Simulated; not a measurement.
H2Se on a (111) slab of GaSb (F-43m (No. 216)), 4 planes, outer planes Ga (top) and Sb (bottom), 1 a cell of 65.1 Å², relaxed and still whole (its atoms last):

```xyz
19
Lattice="8.6681 0.0000 0.0000 -4.3340 7.5068 0.0000 0.0000 0.0000 23.5041" Properties=species:S:1:pos:R:3 pbc="T T T"
Sb    4.3340    0.0000    8.0000
Sb    2.1670    3.7534    8.0000
Sb    0.0000    0.0000    8.0000
Sb   -2.1670    3.7534    8.0000
Ga   -2.1670    6.2556    8.8847
Ga    0.0000    2.5023    8.8847
Ga    2.1670    6.2556    8.8847
Ga    4.3340    2.5023    8.8847
Sb    2.1603    6.1859   11.6886
Sb    4.1338    2.3435   11.7067
Sb   -2.1223    6.3135   11.5927
Sb    0.1318    2.2922   11.6830
Ga   -0.0418    4.8497   12.1987
Ga    2.1424    1.0919   13.1031
Ga    4.4150    4.9127   12.2627
Ga    6.4521    1.2513   12.2135
Se    4.5523    5.5328   14.9576
H     5.8905    4.9275   15.1801
H     5.2339    6.8209   14.5138
```

These are results of DFT PBE+D3(BJ), scalar-relativistic, plane waves, PAW, not measurements. Cutoff 420 eV; k points 3×3×1 on the computed 19-atom cell (Γ-centred); Gaussian smearing, width 0.10 eV; no spin polarisation. The cell repeats along c with a dipole correction in the vacuum.

It binds with 0.57 eV a molecule against the clean slab and the free molecule (no zero-point or thermal terms); its shortest contact is H–Ga 2.59 Å. Take first-order desorption with no barrier to adsorption, no reaction on the face and an assumed prefactor of 10^13 s⁻¹.

Q: How long does a molecule stay at 573 K?

A: τ = ν⁻¹·exp(E/k_BT) with k_BT = 0.0494 eV: E/k_BT = 11.5, so τ ≈ 1×10^-8 s. At about one hit a site a second (10⁻⁶ mbar) the coverage is near τ × 1 s⁻¹, so a layer needs roughly 1×10^2 mbar.

Q: Where does its peak lie in a desorption experiment heated at 2 K/s?

A: The peak obeys E/(k_B·T_p²) = (ν/β)·exp(−E/k_BT_p). Solving gives T_p ≈ 212 K (E/k_BT_p = 31.2). An error of 0.1 eV in E moves it by about 37 K, and larger molecules have larger prefactors, which lowers it.

Q: Is this physisorption or chemisorption?

A: The tightest contact, Se–Ga 2.77 Å, is 1.14 times the sum of covalent radii, and deformation and lateral interaction add up to +0.03 eV. This is chemisorption.

The clean reference is an ideal cut relaxed in this small cell. Real faces with dangling bonds reconstruct or are passivated, and a lower clean face would weaken the binding, shorten τ and lower T_p.

Wall-clock times, where recorded: PBE+D3(BJ) cell relaxation (2 atoms), 2.3 s; PBE+D3(BJ) single point (3 runs, 3 to 19 atoms), 4 to 29 s each; PBE+D3(BJ) relaxation (5 runs, 3 to 19 atoms), 12 s to 17 min each. They ran on 4 threads of AMD EPYC 9R45 (Zen 5) or Intel Xeon 6975P-C (Granite Rapids). Launch command of the longest: `dft run input.yaml --threads 4 --pin off --max-ram 10240MiB --backend cpu --events-out ev --progress --plain --runs-dir out`. The times give a sense of scale, and aren't a controlled comparison. The hosts were shared, so the times are rough. The program was a development build.
